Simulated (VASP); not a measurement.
Input of a VASP 6.6.1 run:

Contents of INCAR:

```
SYSTEM = In2Au
PREC = Accurate
ENCUT = 580
EDIFF = 1E-7
ISMEAR = -1
SIGMA = 0.05
LREAL = .False.
LASPH = .True.
NELM = 100
ALGO = Normal
ISIF = 3
LWAVE = .False.
LCHARG = .False.
GGA = PE
IBRION = 2
NSW = 40
EDIFFG = -0.005
```

The input KPOINTS:

```
Automatic mesh
0
Gamma
  7 7 7
  0 0 0
```

Contents of POSCAR:

```
In2Au
1.0
    0.0000000000      3.2510000000      3.2510000000
    3.2510000000      0.0000000000      3.2510000000
    3.2510000000      3.2510000000      0.0000000000
Au In
1 2
Direct
    0.0000000000      0.0000000000      0.0000000000
    0.7500000000      0.7500000000      0.7500000000
    0.2500000000      0.2500000000      0.2500000000
```

Potentials or basis: VASP PAW PBE potentials, release 54 (Au, In).

The run is started by

```sh
$ cat potpaw_PBE.54/Au/POTCAR potpaw_PBE.54/In/POTCAR > POTCAR
$ mpirun -np 1 vasp_std > vasp.out
```

**Question.** Predict the relaxed volume.

**Answer.** 25.06 Å³/atom.

**Question.** Predict the space group after relaxing (to 0.05 Å).

**Answer.** Fm-3m (No. 225).

**Question.** What does it give for the relaxed cell?

**Answer.** a = 4.737 Å, b = 4.737 Å, c = 4.737 Å, α = 60.00°, β = 60.00°, γ = 60.00°.

**Question.** Predict the band gap on the k mesh.

**Answer.** None (metal or under the smearing width).

Step by step:
| step | energy change (eV) | largest force (eV/Å) | pressure (GPa) | volume (Å³) |
| --- | --- | --- | --- | --- |
| 1 | 0.0000 | 0.0000 | 5.88 | 68.72 |
| 2 | -0.0999 | 0.0000 | -1.53 | 77.42 |
| 3 | -0.1108 | 0.0000 | 0.01 | 75.17 |

Spin-orbit coupling is left out, which matters for the levels of Au. Zero-point motion and thermal expansion aren't in these numbers.

The PBE cell relaxation behind this (3 atoms in its input) needed 59 s of wall time on one MPI rank of Intel Xeon Platinum 8259CL (Skylake/Cascade Lake). The host was shared with other jobs.
